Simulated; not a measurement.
## Thermal properties of WN2 from its phonons

The calculation used an electronic-structure code, DFT PBE, scalar-relativistic, plane waves, PAW. Plane waves to 420 eV; Γ-centred k mesh 12×12×8; fixed occupations. No spin polarisation. Phonons by linear response, acoustic sum rule imposed.

The cell, relaxed at this level:
```cif
data_structure
_symmetry_space_group_name_H-M 'P 1'
_symmetry_Int_Tables_number 1
_cell_length_a 2.9253
_cell_length_b 2.9253
_cell_length_c 3.9126
_cell_angle_alpha 90.000
_cell_angle_beta 90.000
_cell_angle_gamma 120.000
_cell_volume 29.00
loop_
_atom_site_label
_atom_site_type_symbol
_atom_site_fract_x
_atom_site_fract_y
_atom_site_fract_z
_atom_site_occupancy
W1 W 0.66667 0.33333 0.50000 1
N1 N 0.00000 0.00000 0.81825 1
N2 N 0.00000 0.00000 0.18175 1
```

It was relaxed at this level from a Materials Project cell. Spin–orbit coupling is left out, which matters for heavy elements. The q mesh is coarse, so values between its points are rough.

Force constants from linear response on a 3×3×2 q mesh, interpolated to a fine mesh.

Phonon density of states, in bins of 20 cm⁻¹:
bin centre (cm⁻¹), share of modes (%) and a bar:
```
       10        0.0
       30        0.0
       50        0.2
       70        0.3 #
       90        0.6 ##
      110        1.0 ###
      130        1.6 #####
      150        2.2 #######
      170        3.2 ##########
      190        6.3 ###################
      210        6.4 ####################
      230        4.6 ##############
      250        5.9 ##################
      270        1.1 ###
      290        0.0
      310        0.0
      330        0.0
      350        0.0
      370        0.0
      390        0.0
      410        0.0
      430        0.0
      450        0.0
      470        0.0
      490        0.2 #
      510        5.4 ################
      530        8.8 ###########################
      550        6.9 #####################
      570        1.0 ###
      590        0.6 ##
      610        2.4 #######
      630        5.8 ##################
      650        9.8 ##############################
      670        3.5 ###########
      690        4.3 #############
      710        6.6 ####################
      730        0.2 #
      750        0.0
      770        0.0
      790        0.0
      810        0.0
      830        0.0
      850        0.0
      870        0.0
      890        0.0
      910        0.0
      930        1.1 ###
      950        1.7 #####
      970        2.2 #######
      990        3.3 ##########
     1010        1.9 ######
     1030        0.9 ###
     1050        0.0
```

Task: Give the zero-point energy per atom.

Result: 95.6 meV.

Task: How large are the vibrational entropy and heat capacity at 300 K?

Result: S = 1.52 k_B and C_V = 1.85 k_B per atom, 62 % of the Dulong–Petit value.

Task: Tabulate them against temperature.

Result:
```csv
T (K),F_vib (meV/atom),S (k_B/atom),C_V (k_B/atom)
100,94.9,0.27,0.56
200,90.0,0.88,1.28
300,79.7,1.52,1.85
400,64.0,2.10,2.22
500,43.6,2.62,2.45
600,19.0,3.08,2.59
700,-9.4,3.49,2.69
800,-41.1,3.85,2.76
900,-75.7,4.18,2.80
1000,-113.1,4.48,2.84
```

A run of the PBE phonon calculation behind this took 16 min on one thread of Intel Xeon at 2.5 GHz (Skylake/Cascade Lake), with a peak memory of 0.99 GiB. Command: `dft run input.yaml --threads 1 --pin off --max-ram 2560MiB --backend cpu --events-out ev --progress --plain --runs-dir out`. The host was shared, and the program was a development build.
